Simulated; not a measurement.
# Bi₂Pd: pressure against volume

Bi₂Pd, C2/m, a = 12.678 Å, b = 4.252 Å, c = 5.672 Å, β = 103.0°. The structure is a COD entry; whether it is the stable form wasn't checked. The program: PBEsol, PAW, 420 eV, Γ-centred 10×10×6 mesh on 6 atoms, Gaussian smearing 0.10 eV; no spin polarisation. Shape and atoms are relaxed at each volume; pressure is positive in compression.

```
V (Å³/atom) P (GPa)
     21.842        ?
     22.586     8.54
     23.331     5.08
     24.075     2.25
     24.820    -0.01
     25.565    -1.75
     26.309    -3.03
     27.302    -4.12
```

Task: Take V0 = 24.820 Å³/atom, count pressures from its P0 = -0.01 GPa, fit the third-order Birch–Murnaghan form to the other rows, and predict the missing pressure.

Result: With the Eulerian strain f = ½[(V0/V)^(2/3) − 1] and y = (P − P0)/[3f(1 + 2f)^(5/2)], the form is the line y = B0 + 1.5 B0 (B0′ − 4) f. Rows (f, y): 0.03245, 75.1; 0.02105, 72.7; 0.01026, 69.8; -0.00976, 62.4; -0.01905, 58.2; -0.03078, 52.2. Means f = 0.0006950, y = 65.067; Σ(Δf)² = 0.003004, ΣΔfΔy = 1.088; the slope is their ratio. y = 64.82 + 362.1 f GPa, so B0 = 64.8 GPa and B0′ = 4 + 2 × (362.1)/(3 × 64.82) = 7.72. At V = 21.842, f = 0.04447, y = 80.92 and P = 13.35 GPa. The run gave 12.76 GPa, so the fit is 0.59 GPa too high, 3.5 % of the span of the series, against an rms of 0.09 GPa on the fitted rows. The row lies outside the fitted range. The points of y bend away from a line: a fourth-order term fitted to them gives P = 12.67 GPa at this row's volume (the line 13.35, the run 12.76).

Spin–orbit coupling is left out, which can shift energies with elements as heavy as these.

Wall times with 6 atoms in the input, where recorded: PBEsol fixed-volume relaxation (7 runs), 79 s to 2.2 min each on 2 threads of Intel Xeon 6975P-C (Granite Rapids); PBEsol cell relaxation, 5.4 min on 2 threads of Arm Neoverse V1. Launch command of the longest: `dft run input.yaml --threads 2 --pin off --max-ram 7168MiB --backend cpu --events-out ev --progress --plain --runs-dir out`. The times give a sense of scale, and aren't a controlled comparison. The hosts were shared, and the program was a development build.
